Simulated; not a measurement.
# Every step of a relaxation of NaTiS₂

DFT, LDA, PAW with the program's default frozen-core files, scalar-relativistic; a Γ-centred 11×11×11 k mesh, Fermi–Dirac smearing of 0.05 eV, no spin polarisation. The run relaxes cell and atoms at a target pressure of 0 GPa.

Command: `dft run input.yaml --threads 2 --pin off --max-ram 5120MiB --backend cpu --events-out ev --progress --plain --runs-dir out` It took 40 s on 2 threads of Arm Neoverse V1 (shared host), peak memory 0.48 GiB.

```yaml
crystal:
  lattice:
    - [1.7345, 1.0014140419, 6.86]
    - [-1.7345, 1.0014140419, 6.86]
    - [0.0, -2.0028280838, 6.86]
  atoms:
    - { symbol: Na, position: [0.5, 0.5, 0.5] }
    - { symbol: Ti, position: [0.0, 0.0, 0.0] }
    - { symbol: S, position: [0.274, 0.274, 0.274] }
    - { symbol: S, position: [0.726, 0.726, 0.726] }
kpoints:
  mp_grid: { grid: [11, 11, 11] }
scf:
  occupations: { method: fermi_dirac, width: 0.05 }
hamiltonian:
  xc: lda
  pseudopotentials: { kind: paw }
output:
  forces: true
  stress: true
  eigenvalues: true
relax:
  f_tol: 0.005
  max_steps: 50
  cell: {}
```

Each step lists its free energy a cell above the last geometry, the pressure, the cell vectors (Å), and Cartesian positions (Å) with forces (eV/Å).

The first step:

```
step 1  dF = 626.70 meV  P = 5.72 GPa
  cell 1.7345 1.0014 6.8600  -1.7345 1.0014 6.8600  0.0000 -2.0028 6.8600
  Na 0.0000 0.0000 10.2900   0.0000 0.0000 0.0000
  Ti 0.0000 0.0000 0.0000   0.0000 0.0000 0.0000
  S 0.0000 0.0000 5.6389   0.0000 0.0000 -2.8225
  S 0.0000 0.0000 14.9411   0.0000 0.0000 2.8225
```

The PAW files were made under PBE.

Problem. Where does the relaxation end, and by which steps?

Solution. After 5 geometries, with conventional a, b, c = 3.433, 3.433, 19.795 Å, at 16.841 Å³/atom (-5.78 % against the start) in space group R-3m, with a shortest distance of 2.436 Å. The further steps:
```
step 2  dF = 36.07 meV  P = -0.86 GPa
  cell 1.7091 0.9867 6.8479  -1.7091 0.9867 6.8479  0.0000 -1.9735 6.8479
  Na 0.0000 0.0000 10.2718   0.0000 0.0000 0.0000
  Ti 0.0000 0.0000 0.0000   0.0000 0.0000 0.0000
  S 0.0000 0.0000 5.4307   0.0000 0.0000 -0.3084
  S 0.0000 0.0000 15.1130   0.0000 0.0000 0.3084
step 3  dF = 1.49 meV  P = -0.14 GPa
  cell 1.7129 0.9890 6.6534  -1.7129 0.9890 6.6534  0.0000 -1.9779 6.6534
  Na 0.0000 0.0000 9.9801   0.0000 0.0000 0.0000
  Ti 0.0000 0.0000 0.0000   0.0000 0.0000 0.0000
  S 0.0000 0.0000 5.2328   0.0000 0.0000 -0.0314
  S 0.0000 0.0000 14.7275   0.0000 0.0000 0.0314
step 4  dF = 0.04 meV  P = 0.04 GPa
  cell 1.7177 0.9917 6.5897  -1.7177 0.9917 6.5897  0.0000 -1.9835 6.5897
  Na 0.0000 0.0000 9.8846   0.0000 0.0000 0.0000
  Ti 0.0000 0.0000 0.0000   0.0000 0.0000 0.0000
  S 0.0000 0.0000 5.1754   0.0000 0.0000 -0.0113
  S 0.0000 0.0000 14.5938   0.0000 0.0000 0.0113
step 5  dF = 0.00 meV  P = 0.01 GPa
  cell 1.7167 0.9911 6.5983  -1.7167 0.9911 6.5983  0.0000 -1.9823 6.5983
  Na 0.0000 0.0000 9.8975   0.0000 0.0000 0.0000
  Ti 0.0000 0.0000 0.0000   0.0000 0.0000 0.0000
  S 0.0000 0.0000 5.1819   0.0000 0.0000 0.0006
  S 0.0000 0.0000 14.6131   0.0000 0.0000 -0.0006
step 6  dF = 0.39 meV  P = 0.01 GPa  (same geometry on a basis chosen anew; earlier energies don't compare to the last digit)
  cell 1.7167 0.9911 6.5983  -1.7167 0.9911 6.5983  0.0000 -1.9823 6.5983
  Na 0.0000 0.0000 9.8975   0.0000 0.0000 0.0000
  Ti 0.0000 0.0000 0.0000   0.0000 0.0000 0.0000
  S 0.0000 0.0000 5.1819   0.0000 0.0000 0.0007
  S 0.0000 0.0000 14.6131   0.0000 0.0000 -0.0007
```
